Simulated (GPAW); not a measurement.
# TiMo (Cmmm) in GPAW: single point with PBE

Aim: the single point of TiMo with PBE.

Program: GPAW 26.7.0. These are calculated values, not measurements. Logs are shortened: lines on timing, memory, paths and dates and some standing lists are left out, and cuts for length are marked. The log counts tension as positive stress, the text compression.

### 1 The crystal as given

Symmetry: Cmmm, No. 65, orthorhombic system. Conventional cell: a = 3.187 Å, b = 4.721 Å, c = 4.251 Å, α = 90.00°, β = 90.00°, γ = 90.00°. Mo (site symmetry mmm) is surrounded by 4 Ti at 2.66 Å and 4 Mo at 2.85 Å. Ti (site symmetry mmm) is surrounded by 4 Mo at 2.66 Å and 4 Ti at 2.85 Å.

The cell comes from a database or a generator and needn't be the stable form of this composition.

### 2 Single point, PBE

run.py

```python
from ase import Atoms
from ase.dft.bandgap import bandgap
from ase.io import write
from ase.units import GPa
from gpaw import GPAW, PW

atoms = Atoms(['Mo', 'Ti'],
              cell=[[1.593572, -2.3604228448, 0.0],
                    [1.593572, 2.3604228448, 0.0],
                    [0.0, 0.0, 4.2507215034]],
              scaled_positions=[[0.0, 0.0, 0.0],
                                [0.5, 0.5, 0.5]],
              pbc=True)

calc = GPAW(mode=PW(400),
            xc='PBE',
            kpts={'size': (8, 8, 5), 'gamma': True},
            occupations={'name': 'fermi-dirac', 'width': 0.05},
            nbands=26,
            maxiter=120,
            txt='gpaw.txt')
atoms.calc = calc
energy = atoms.get_potential_energy()
forces = atoms.get_forces()
stress = atoms.get_stress()
calc.write('gs.gpw')
write('result.traj', atoms)
print(f'Energy: {energy:.6f} eV')
print('Forces (eV/A):')
print(forces.round(4))
print('Stress (GPa):', (stress / GPa).round(3))
print('Fermi level:', round(calc.get_fermi_level(), 4), 'eV')
print(f'Gap: {bandgap(calc)[0]:.4f} eV, direct: {bandgap(calc, direct=True)[0]:.4f} eV')
```

Potentials or basis: GPAW PAW data sets (gpaw-data 1.2.1), pw.

Started as:

```console
> OMP_NUM_THREADS=1 python run.py
```

gpaw.txt:

```text
__  _  _
 | _ |_)|_||  |
 |__||  | ||/\| - 26.7.0

Input parameters:
  mode=PW(ecut=400.0),
  kpts=MonkhorstPack(size=(8, 8, 5), gamma=True),
  maxiter=120,
  nbands=26,
  occupations=Occupations(name='fermi-dirac', width=0.05),
  xc=XC(name='PBE')

Diagonalizing LCAO Hamiltonian
Converting LCAO to pw mode

           Ti

       Mo

Atoms  # Å, Bohr magnetons
|   | symbol |        x |        y |        z |    initial magnetic moments |
|---|--------|----------|----------|----------|-----------------------------|
| 0 |     Mo | 0.000000 | 0.000000 | 0.000000 | ( 0.0000,  0.0000,  0.0000) |
| 1 |     Ti | 1.593572 | 0.000000 | 2.125361 | ( 0.0000,  0.0000,  0.0000) |

Unit cell  # Å
| periodic |        x |         y |        z |  lengths |     angles |
|----------|----------|-----------|----------|----------|------------|
|      yes | 1.593572 | -2.360423 | 0.000000 | 2.847994 |  90.000000 |
|      yes | 1.593572 |  2.360423 | 0.000000 | 2.847994 |  90.000000 |
|      yes | 0.000000 |  0.000000 | 4.250722 | 4.250722 | 111.951743 |

Number of symmetries: 8
Symmetry operations  # r_c * U_cc + t_c -> r_c
|   | kind |            matrix            |
|---|------|------------------------------|
| 0 |  E   |  1, 0, 0,  0, 1, 0,  0, 0, 1 |
| 1 |  σ   |  1, 0, 0,  0, 1, 0,  0, 0,-1 |
| 2 |  σ   |  0, 1, 0,  1, 0, 0,  0, 0, 1 |
| 3 |  C2  |  0, 1, 0,  1, 0, 0,  0, 0,-1 |
| 4 |  σ   |  0,-1, 0, -1, 0, 0,  0, 0, 1 |
| 5 |  C2  |  0,-1, 0, -1, 0, 0,  0, 0,-1 |
| 6 |  C2  | -1, 0, 0,  0,-1, 0,  0, 0, 1 |
| 7 |  i   | -1, 0, 0,  0,-1, 0,  0, 0,-1 |

BZ-sampling:
  Number of BZ points: 320
  Number of IBZ points: 63

  Monkhorst-Pack size: [8, 8, 5]
  Monkhorst-Pack shift: [0.0625, 0.0625, 0.0]

K-points  # in reciprocal-cell coordinates
|     |                                coordinates |     weight |
|-----|--------------------------------------------|------------|
|   0 | (  0.00000000,   0.00000000,   0.00000000) | 0.00312500 |
|   1 | (  0.00000000,   0.00000000,   0.20000000) | 0.00625000 |
|   2 | (  0.00000000,   0.00000000,   0.40000000) | 0.00625000 |
|   3 | (  0.12500000,  -0.12500000,   0.00000000) | 0.00625000 |
|   4 | (  0.12500000,  -0.12500000,   0.20000000) | 0.01250000 |
|   5 | (  0.12500000,  -0.12500000,   0.40000000) | 0.01250000 |
|   6 | (  0.12500000,   0.00000000,   0.00000000) | 0.01250000 |
|   7 | (  0.12500000,   0.00000000,   0.20000000) | 0.02500000 |
|   8 | (  0.12500000,   0.00000000,   0.40000000) | 0.02500000 |
|   9 | (  0.12500000,   0.12500000,   0.00000000) | 0.00625000 |
| ... |                                            |            |
|  62 | (  0.50000000,   0.50000000,   0.40000000) | 0.00625000 |

Plane wave coefficients: 591
Cutoff: 400.0 eV

Spin-components: 1 (collinear spins)
Bands:           26
Projectors:      12
Spin-degeneracy: 2
Datatype:        complex128

Parallelization:
  kpt:    1
  domain: 1
  band:   1

Density:
  Valence electrons: 26.0
  Components: 1
  Grid points: [14 14 20]
  Charge: 0.0  # |e|

Potential:
  Grid points: [14 14 20]

species:
  Mo:
    name:    Molybdenum
    Z:       42.0
    valence: 14
    core:    28
    charge:  0.0  # [|e|]
    compensation charges:
      type: gauss
      rc: 0.38  # [Å]
      lmax: 2
    cutoffs:
      filter: 2.16  # [Å]
      core: 1.42  # [Å]
    projectors
    | kind |    occ | energy [eV] | rcut [Å] |
    |------|--------|-------------|----------|
    |   4s |  2.000 |     -64.307 |    1.238 |
    |   5s |  1.000 |      -4.084 |    1.238 |
    |   4p |  6.000 |     -38.491 |    1.296 |
    |   5p |  0.000 |      -1.044 |    1.296 |
    |   4d |  5.000 |      -3.754 |    1.296 |
    |    d |        |      23.458 |    1.296 |

    Using partial waves for Mo as LCAO basis

  Ti:
    name:    Titanium
    Z:       22.0
    valence: 12
    core:    10
    charge:  0.0  # [|e|]
    compensation charges:
      type: gauss
      rc: 0.38  # [Å]
      lmax: 2
    cutoffs:
      filter: 2.23  # [Å]
      core: 1.02  # [Å]
    projectors
    | kind |    occ | energy [eV] | rcut [Å] |
    |------|--------|-------------|----------|
    |   3s |  2.000 |     -62.623 |    1.270 |
    |   4s |  2.000 |      -4.466 |    1.270 |
    |   3p |  6.000 |     -38.862 |    1.058 |
    |   4p |  0.000 |      -1.466 |    1.058 |
    |   3d |  2.000 |      -4.258 |    1.058 |
    |    d |        |      22.953 |    1.058 |

    Using partial waves for Ti as LCAO basis

Reference energy: -133358.086913  # eV

eigensolver:
  PPCG
  Converge bands: occupied
  niter=2

density mixing:
  MSR1-Mixer
  Pratt-step length: 0.05
  Maximum mixing coefficient: 0.75
  Old densities: 10
  SVD Regularization: 0.005
  Good broyden scale: 1.0
  Trust region scale: 1.0
  Backstep threshold: 4.0
  History deletion threshold: 6.0
  Fourier metric: weight=20.0, sigma=0.015

occupation numbers:
  Fermi-Dirac:
    width: 0.0500  # eV

poisson solver:
  ecut: 3200.0  # eV

xc functional:
  name: PBE with 2 nearest neighbor stencil

convergence criteria:
- Maximum [total energy] change in last 3 cyles: 0.0005 eV / valence electron
- Maximum integral of absolute [dens]ity change: 0.0001 electrons / valence electron
- Maximum integral of absolute [eigenst]ate change: 4e-08 eV^2 / valence electron
maximum number of iterations: 120

SCF iterations
|iter     | |      energy | eigst |  dens |
|---------|-|-------------|-------|-------|
|iter:   1| |  -19.784293 | +0.18 |       |
|iter:   2| |  -19.009602 | -2.01 | -0.98 |
|iter:   3| |  -18.249367 | -1.87 | -1.12 |
|iter:   4| |  -17.987391 | -1.80 | -1.37 |
|iter:   5| |  -17.990294 | -3.83 | -1.94 |
|iter:   6| |  -17.993632c| -3.63 | -2.14 |
|iter:   7| |  -17.993731c| -5.55 | -3.07 |
|iter:   8| |  -17.993748c| -6.32 | -3.59 |
|iter:   9| |  -17.993747c| -7.81c| -4.33c|

Converged in 9 steps
Energy contributions relative to reference atoms: (reference = -133358.086913)

Energy contributions:
  Kinetic:          -7.625073
  Coulomb:           2.870100
  Zero:             -0.153299
  External:          0.000000
  Xc:              -13.075281
  Entropy:          -0.020389
  Spinorbit:         0.000000
  ----------------------------
  Free energy:     -18.003942
  Extrapolated:    -17.993747

dipole moment: (-11.893449, -0.000000, -15.862396)  # |e|*Ang

Fermi level: 10.897
Eigenvalues  # (at kpt = [0.000, 0.000, 0.000])
| band index |      eig [eV] | occ [0-2] |
|------------|---------------|-----------|
|          0 |       -49.529 |     2.000 |
|        ... |               |           |
|          5 |       -21.520 |     2.000 |
|          6 |       -21.512 |     2.000 |
|          7 |       -21.468 |     2.000 |
|          8 |         4.584 |     2.000 |
|          9 |         7.111 |     2.000 |
|         10 |         9.138 |     2.000 |
|         11 |        10.413 |     2.000 |
|         12 |        10.850 |     1.438 |
|         13 |        11.953 |     0.000 |
|         14 |        13.150 |     0.000 |
|         15 |        13.224 |     0.000 |
|         16 |        13.566 |     0.000 |
|         17 |        13.802 |     0.000 |
|         18 |        13.876 |     0.000 |
|         19 |        16.283 |     0.000 |
|         20 |        22.694 |     0.000 |
|        ... |               |           |
|         25 |        32.858 |     0.000 |

No gap
No difference between direct/indirect transitions

Forces  # eV/Ang
|        x |       y |       z |
|----------|---------|---------|
| -0.00000 | 0.00000 | 0.00000 |  # Mo   0
|  0.00000 | 0.00000 | 0.00000 |  # Ti   1

Stress tensor  # eV/Ang^3
|        x |        y |        z |
|----------|----------|----------|
| 0.020044 | 0.000000 | 0.000000 |
| 0.000000 | 0.016841 | 0.000000 |
| 0.000000 | 0.000000 | 0.003175 |

# Writing to gs.gpw (mode='')
```

Wall time 14 s (1 thread of Arm Neoverse V2, shared host); peak memory 0.15 GiB.

The run converged, but some of its settings lie outside the range that counts as converged, so its numbers aren't taken as properties of the crystal.

Results:

```yaml
Free_energy: -18.0039 eV
Pressure: -2.1 GPa
Band_gap_on_the_k_mesh: none (metal or under the smearing width)
```

Caveat: the cutoff is short for stress and forces, so pressures can be off by a GPa or more.
